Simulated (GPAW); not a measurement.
# InTe (Fm-3m) in GPAW: convergence with density grid spacing (A)

Aim: find how far density grid spacing (A) must go before the results for InTe settle, at PBEsol. This setting moves, with any that are tied to it; all else stays.

Everything below comes from runs of GPAW 26.7.0. Logs are shortened: lines on timing, memory, paths and dates and some standing lists are left out, and cuts for length are marked. The log counts tension as positive stress, the text compression.

## (1) Starting point

Symmetry: Fm-3m, No. 225, cubic system. Conventional cell: a = 6.160 Å, b = 6.160 Å, c = 6.160 Å, α = 90.00°, β = 90.00°, γ = 90.00°. Around Te (site symmetry m-3m) lie 6 In at 3.08 Å. Around In (site symmetry m-3m) lie 6 Te at 3.08 Å.

## (2) With density grid spacing (A) 0.24

run.py

```python
from ase.dft.bandgap import bandgap
from ase.io import read, write
from ase.units import GPa
from gpaw import GPAW, PW, setup_paths

setup_paths.insert(0, '.')

atoms = read('InTe.xyz')

calc = GPAW(mode=PW(600),
            h=0.24,
            xc='PBEsol',
            kpts={'size': (8, 8, 8), 'gamma': True},
            occupations={'name': 'fermi-dirac', 'width': 0.05},
            nbands=18,
            convergence={'density': 1e-05, 'energy': 1e-05},
            maxiter=100,
            txt='gpaw.txt')
atoms.calc = calc
energy = atoms.get_potential_energy()
forces = atoms.get_forces()
stress = atoms.get_stress()
calc.write('gs.gpw')
write('result.traj', atoms)
print(f'Energy: {energy:.6f} eV')
print('Forces (eV/A):')
print(forces.round(4))
print('Stress (GPa):', (stress / GPa).round(3))
print('Fermi level:', round(calc.get_fermi_level(), 4), 'eV')
print(f'Gap: {bandgap(calc)[0]:.4f} eV, direct: {bandgap(calc, direct=True)[0]:.4f} eV')
```

InTe.xyz

```xyz
2
Lattice="0.0000000000 3.0800000000 3.0800000000 3.0800000000 0.0000000000 3.0800000000 3.0800000000 3.0800000000 0.0000000000" Properties=species:S:1:pos:R:3 pbc="T T T"
Te     3.0800000000      3.0800000000      3.0800000000
In     0.0000000000      0.0000000000      0.0000000000
```

Potentials or basis: PAW data sets generated in the run's folder for this functional, pw.

Command:

```sh
$ gpaw-setup -f PBEsol In Te
$ OMP_NUM_THREADS=1 python run.py
```

Run time: 16 s. Hardware: 1 thread of Arm Neoverse V1, shared host; peak memory 0.16 GiB.

Results:

```yaml
Free_energy: -7.3606 eV
Pressure: -0.2 GPa
Band_gap_on_the_k_mesh: none (metal or under the smearing width)
```

## (3) With density grid spacing (A) 0.2

run.py, as its differences from that of step 2:

```diff
@@ -10,3 +10,3 @@
 calc = GPAW(mode=PW(600),
-            h=0.24,
+            h=0.2,
             xc='PBEsol',
```

InTe.xyz is that of step 2.

Potentials or basis: PAW data sets generated in the run's folder for this functional, pw.

Command:

```sh
$ gpaw-setup -f PBEsol In Te
$ OMP_NUM_THREADS=1 python run.py
```

It took 22 s on 1 thread of Arm Neoverse V1, shared host; peak memory 0.17 GiB.

Results:

```
Free energy            : -7.3598 eV
Pressure               : -0.2 GPa
Band gap on the k mesh : none (metal or under the smearing width)
```

## (4) With density grid spacing (A) 0.17

run.py, as its differences from that of step 3:

```diff
@@ -10,3 +10,3 @@
 calc = GPAW(mode=PW(600),
-            h=0.2,
+            h=0.17,
             xc='PBEsol',
```

InTe.xyz is that of step 3.

Command:

```sh
$ gpaw-setup -f PBEsol In Te
$ OMP_NUM_THREADS=1 python run.py
```

Wall time 27 s (1 thread of Arm Neoverse V1, shared host); peak memory 0.17 GiB.

Results:

- Free energy: -7.3597 eV
- Pressure: -0.2 GPa
- Band gap on the k mesh: none (metal or under the smearing width)

## (5) With density grid spacing (A) 0.15

run.py, as its differences from that of step 4:

```diff
@@ -10,3 +10,3 @@
 calc = GPAW(mode=PW(600),
-            h=0.17,
+            h=0.15,
             xc='PBEsol',
```

InTe.xyz is that of step 4.

Command:

```sh
$ gpaw-setup -f PBEsol In Te
$ OMP_NUM_THREADS=1 python run.py
```

It took 33 s on 1 thread of Arm Neoverse V1, shared host; peak memory 0.18 GiB.

The run converged. Its results:

```
Free energy            : -7.3596 eV
Pressure               : -0.2 GPa
Band gap on the k mesh : none (metal or under the smearing width)
```

## (6) With density grid spacing (A) 0.13

run.py, as its differences from that of step 5:

```diff
@@ -10,3 +10,3 @@
 calc = GPAW(mode=PW(600),
-            h=0.15,
+            h=0.13,
             xc='PBEsol',
```

InTe.xyz is that of step 5.

Potentials or basis: PAW data sets generated in the run's folder for this functional, pw.

Command:

```sh
$ gpaw-setup -f PBEsol In Te
$ OMP_NUM_THREADS=1 python run.py
```

Run time: 48 s. Hardware: 1 thread of Arm Neoverse V1, shared host; peak memory 0.2 GiB.

It converged, with:

```
Free energy            : -7.3596 eV
Pressure               : -0.2 GPa
Band gap on the k mesh : none (metal or under the smearing width)
```

## (7) With density grid spacing (A) 0.11

run.py, as its differences from that of step 6:

```diff
@@ -10,3 +10,3 @@
 calc = GPAW(mode=PW(600),
-            h=0.13,
+            h=0.11,
             xc='PBEsol',
```

InTe.xyz is that of step 6.

Command:

```sh
$ gpaw-setup -f PBEsol In Te
$ OMP_NUM_THREADS=1 python run.py
```

It took 59 s on 1 thread of Arm Neoverse V1, shared host; peak memory 0.23 GiB.

Results (log left out):

```yaml
Free_energy: -7.3595 eV
Pressure: -0.2 GPa
Band_gap_on_the_k_mesh: none (metal or under the smearing width)
```

## (8) With density grid spacing (A) 0.09

run.py, as its differences from that of step 7:

```diff
@@ -10,3 +10,3 @@
 calc = GPAW(mode=PW(600),
-            h=0.11,
+            h=0.09,
             xc='PBEsol',
```

InTe.xyz is that of step 7.

Potentials or basis: PAW data sets generated in the run's folder for this functional, pw.

Command:

```sh
$ gpaw-setup -f PBEsol In Te
$ OMP_NUM_THREADS=1 python run.py
```

gpaw.txt:

```text
__  _  _
 | _ |_)|_||  |
 |__||  | ||/\| - 26.7.0

Input parameters:
  mode=PW(ecut=600.0),
  convergence={'density': 1e-05, 'energy': 1e-05},
  h=0.09,
  kpts=MonkhorstPack(size=(8, 8, 8), gamma=True),
  maxiter=100,
  nbands=18,
  occupations=Occupations(name='fermi-dirac', width=0.05),
  xc=XC(name='PBEsol')

Diagonalizing LCAO Hamiltonian
Converting LCAO to pw mode

                Te

       In

Atoms  # Å, Bohr magnetons
|   | symbol |        x |        y |        z |    initial magnetic moments |
|---|--------|----------|----------|----------|-----------------------------|
| 0 |     Te | 3.080000 | 3.080000 | 3.080000 | ( 0.0000,  0.0000,  0.0000) |
| 1 |     In | 0.000000 | 0.000000 | 0.000000 | ( 0.0000,  0.0000,  0.0000) |

Unit cell  # Å
| periodic |        x |        y |        z |  lengths |    angles |
|----------|----------|----------|----------|----------|-----------|
|      yes | 0.000000 | 3.080000 | 3.080000 | 4.355778 | 60.000000 |
|      yes | 3.080000 | 0.000000 | 3.080000 | 4.355778 | 60.000000 |
|      yes | 3.080000 | 3.080000 | 0.000000 | 4.355778 | 60.000000 |

Number of symmetries: 48
Symmetry operations  # r_c * U_cc + t_c -> r_c
|    | kind |            matrix            |
|----|------|------------------------------|
|  0 |  σ   |  1, 0, 0,  1, 0,-1,  1,-1, 0 |
|  1 |  C2  |  1, 0, 0,  1,-1, 0,  1, 0,-1 |
|  2 |  E   |  1, 0, 0,  0, 1, 0,  0, 0, 1 |
|  3 |  σ   |  1, 0, 0,  0, 0, 1,  0, 1, 0 |
|  4 |  C4  |  1, 0,-1,  1, 0, 0,  1,-1, 0 |
|  5 |  S6  |  1, 0,-1,  1,-1, 0,  1, 0, 0 |
|  6 |  σ   |  1, 0,-1,  0, 1,-1,  0, 0,-1 |
|  7 |  C3  |  1, 0,-1,  0, 0,-1,  0, 1,-1 |
|  8 |  S6  |  1,-1, 0,  1, 0, 0,  1, 0,-1 |
|  9 |  C4  |  1,-1, 0,  1, 0,-1,  1, 0, 0 |
| 10 |  C3  |  1,-1, 0,  0,-1, 1,  0,-1, 0 |
| 11 |  σ   |  1,-1, 0,  0,-1, 0,  0,-1, 1 |
| 12 |  σ   |  0, 1, 0,  1, 0, 0,  0, 0, 1 |
| 13 |  C4  |  0, 1, 0,  0, 1,-1, -1, 1, 0 |
| 14 |  C3  |  0, 1, 0,  0, 0, 1,  1, 0, 0 |
| 15 |  S6  |  0, 1, 0, -1, 1, 0,  0, 1,-1 |
| 16 |  C2  |  0, 1,-1,  1, 0,-1,  0, 0,-1 |
| 17 |  σ   |  0, 1,-1,  0, 1, 0, -1, 1, 0 |
| 18 |  S4  |  0, 1,-1,  0, 0,-1,  1, 0,-1 |
| 19 |  C4  |  0, 1,-1, -1, 1, 0,  0, 1, 0 |
| 20 |  C3  |  0, 0, 1,  1, 0, 0,  0, 1, 0 |
| 21 |  σ   |  0, 0, 1,  0, 1, 0,  1, 0, 0 |
| 22 |  S6  |  0, 0, 1,  0,-1, 1, -1, 0, 1 |
| 23 |  C4  |  0, 0, 1, -1, 0, 1,  0,-1, 1 |
| 24 |  S4  |  0, 0,-1,  1, 0,-1,  0, 1,-1 |
| 25 |  C3  |  0, 0,-1,  0, 1,-1,  1, 0,-1 |
| 26 |  C2  |  0, 0,-1,  0,-1, 0, -1, 0, 0 |
| 27 |  S6  |  0, 0,-1, -1, 0, 0,  0,-1, 0 |
| 28 |  S4  |  0,-1, 1,  1,-1, 0,  0,-1, 0 |
| 29 |  C4  |  0,-1, 1,  0, 0, 1, -1, 0, 1 |
| 30 |  C2  |  0,-1, 1,  0,-1, 0,  1,-1, 0 |
| 31 |  σ   |  0,-1, 1, -1, 0, 1,  0, 0, 1 |
| 32 |  C3  |  0,-1, 0,  1,-1, 0,  0,-1, 1 |
| 33 |  S6  |  0,-1, 0,  0, 0,-1, -1, 0, 0 |
| 34 |  S4  |  0,-1, 0,  0,-1, 1,  1,-1, 0 |
| 35 |  C2  |  0,-1, 0, -1, 0, 0,  0, 0,-1 |
| 36 |  C2  | -1, 1, 0,  0, 1, 0,  0, 1,-1 |
| 37 |  S6  | -1, 1, 0,  0, 1,-1,  0, 1, 0 |
| 38 |  S4  | -1, 1, 0, -1, 0, 1, -1, 0, 0 |
| 39 |  C3  | -1, 1, 0, -1, 0, 0, -1, 0, 1 |
| 40 |  S6  | -1, 0, 1,  0, 0, 1,  0,-1, 1 |
| 41 |  C2  | -1, 0, 1,  0,-1, 1,  0, 0, 1 |
| 42 |  C3  | -1, 0, 1, -1, 1, 0, -1, 0, 0 |
| 43 |  S4  | -1, 0, 1, -1, 0, 0, -1, 1, 0 |
| 44 |  C2  | -1, 0, 0,  0, 0,-1,  0,-1, 0 |
| 45 |  i   | -1, 0, 0,  0,-1, 0,  0, 0,-1 |
| 46 |  σ   | -1, 0, 0, -1, 1, 0, -1, 0, 1 |
| 47 |  C2  | -1, 0, 0, -1, 0, 1, -1, 1, 0 |

BZ-sampling:
  Number of BZ points: 512
  Number of IBZ points: 29

  Monkhorst-Pack size: [8, 8, 8]
  Monkhorst-Pack shift: [0.0625, 0.0625, 0.0625]

K-points  # in reciprocal-cell coordinates
|     |                                coordinates |     weight |
|-----|--------------------------------------------|------------|
|   0 | (  0.00000000,   0.00000000,   0.00000000) | 0.00195312 |
|   1 | (  0.12500000,   0.12500000,   0.00000000) | 0.01171875 |
|   2 | (  0.12500000,   0.12500000,   0.12500000) | 0.01562500 |
|   3 | (  0.25000000,   0.12500000,   0.12500000) | 0.02343750 |
|   4 | (  0.25000000,   0.25000000,   0.00000000) | 0.01171875 |
|   5 | (  0.25000000,   0.25000000,   0.12500000) | 0.04687500 |
|   6 | (  0.25000000,   0.25000000,   0.25000000) | 0.01562500 |
|   7 | (  0.37500000,   0.25000000,  -0.37500000) | 0.04687500 |
|   8 | (  0.37500000,   0.25000000,   0.12500000) | 0.04687500 |
|   9 | (  0.37500000,   0.25000000,   0.25000000) | 0.04687500 |
| ... |                                            |            |
|  28 | (  0.50000000,   0.50000000,   0.50000000) | 0.00781250 |

Plane wave coefficients: 1964
Cutoff: 600.0 eV

Spin-components: 1 (collinear spins)
Bands:           18
Projectors:      11
Spin-degeneracy: 2
Datatype:        complex128

Parallelization:
  kpt:    1
  domain: 1
  band:   1

Density:
  Valence electrons: 19.0
  Components: 1
  Grid points: [49 49 49]
  Charge: 0.0  # |e|

Potential:
  Grid points: [49 49 49]

species:
  Te:
    name:    Tellurium
    Z:       52.0
    valence: 6
    core:    46
    charge:  0.0  # [|e|]
    compensation charges:
      type: gauss
      rc: 0.36  # [Å]
      lmax: 2
    cutoffs:
      filter: 2.09  # [Å]
      core: 3.17  # [Å]
    projectors
    | kind |    occ | energy [eV] | rcut [Å] |
    |------|--------|-------------|----------|
    |   5s |  2.000 |     -15.132 |    1.180 |
    |   5p |  4.000 |      -5.970 |    1.196 |
    |    s |        |      12.080 |    1.180 |
    |    p |        |      21.241 |    1.196 |
    |    d |        |       0.000 |    1.238 |

    Using partial waves for Te as LCAO basis

  In:
    name:    Indium
    Z:       49.0
    valence: 13
    core:    36
    charge:  0.0  # [|e|]
    compensation charges:
      type: gauss
      rc: 0.36  # [Å]
      lmax: 2
    cutoffs:
      filter: 2.09  # [Å]
      core: 2.48  # [Å]
    projectors
    | kind |    occ | energy [eV] | rcut [Å] |
    |------|--------|-------------|----------|
    |   5s |  2.000 |      -8.248 |    1.185 |
    |   5p |  1.000 |      -2.521 |    1.244 |
    |   4d | 10.000 |     -18.596 |    1.148 |
    |    s |        |      18.964 |    1.185 |
    |    p |        |      24.691 |    1.244 |
    |    d |        |       8.615 |    1.148 |

    Using partial waves for In as LCAO basis

Reference energy: -344614.517801  # eV

eigensolver:
  PPCG
  Converge bands: occupied
  niter=2

density mixing:
  MSR1-Mixer
  Pratt-step length: 0.05
  Maximum mixing coefficient: 0.75
  Old densities: 10
  SVD Regularization: 0.005
  Good broyden scale: 1.0
  Trust region scale: 1.0
  Backstep threshold: 4.0
  History deletion threshold: 6.0
  Fourier metric: weight=20.0, sigma=0.015

occupation numbers:
  Fermi-Dirac:
    width: 0.0500  # eV

poisson solver:
  ecut: 4800.0  # eV

xc functional:
  name: PBEsol with 2 nearest neighbor stencil

convergence criteria:
[... 6 lines left out ...]
|iter     | |      energy | eigst |  dens |
|---------|-|-------------|-------|-------|
|iter:   1| |   -7.403347 | -0.29 |       |
|iter:   2| |   -7.396284 | -2.33 | -1.47 |
|iter:   3| |   -7.354097 | -2.49 | -1.50 |
|iter:   4| |   -7.354000 | -3.64 | -2.09 |
|iter:   5| |   -7.354128c| -4.80 | -2.66 |
|iter:   6| |   -7.354141c| -6.04 | -3.21 |
|iter:   7| |   -7.354141c| -7.67c| -4.23 |
|iter:   8| |   -7.354141c| -7.94c| -4.73 |
|iter:   9| |   -7.354141c| -8.75c| -5.93c|

Converged in 9 steps
Energy contributions relative to reference atoms: (reference = -344614.517801)

Energy contributions:
  Kinetic:          19.134064
  Coulomb:         -18.009710
  Zero:              0.278500
  External:          0.000000
  Xc:               -8.751629
  Entropy:          -0.010733
  Spinorbit:         0.000000
  ----------------------------
  Free energy:      -7.359507
  Extrapolated:     -7.354141

dipole moment: (-20.800987, -20.800987, -20.800987)  # |e|*Ang

Fermi level: 6.607
Eigenvalues  # (at kpt = [0.000, 0.000, 0.000])
| band index |      eig [eV] | occ [0-2] |
|------------|---------------|-----------|
|          0 |        -8.018 |     2.000 |
|        ... |               |           |
|          2 |        -7.992 |     2.000 |
|          3 |        -7.992 |     2.000 |
|          4 |        -7.992 |     2.000 |
|          5 |        -6.111 |     2.000 |
|          6 |         4.262 |     2.000 |
|          7 |         4.886 |     2.000 |
[... 8 lines left out ...]
|         16 |        13.610 |     0.000 |
|         17 |        14.642 |     0.000 |

No gap
No difference between direct/indirect transitions

Forces  # eV/Ang
|       x |       y |        z |
|---------|---------|----------|
| 0.00000 | 0.00000 | -0.00000 |  # Te   0
| 0.00000 | 0.00000 |  0.00000 |  # In   1

Stress tensor  # eV/Ang^3
|        x |         y |         z |
|----------|-----------|-----------|
| 0.001430 |  0.000000 |  0.000000 |
| 0.000000 |  0.001430 | -0.000000 |
| 0.000000 | -0.000000 |  0.001430 |

# Writing to gs.gpw (mode='')
```

Wall time 2 min (1 thread of Arm Neoverse V1, shared host); peak memory 0.31 GiB.

Results:

- Free energy: -7.3595 eV
- Pressure: -0.2 GPa
- Band gap on the k mesh: none (metal or under the smearing width)

## (9) The series at a glance

```csv
density grid spacing (A),"energy less the tightest run, at zero smearing (meV/atom)",SCF cycles,CPU time (s),peak memory (GiB)
0.24,-0.54,9,16,0.16
0.2,-0.17,9,22,0.17
0.17,-0.10,9,27,0.17
0.15,-0.07,9,33,0.18
0.13,-0.03,9,48,0.2
0.11,-0.01,9,59,0.23
0.09,0.00,9,120,0.31
```

Against the tightest run, the energy stays within 1 meV/atom from 0.24 on. The tightest run that finished is the yardstick and may itself not be fully converged.
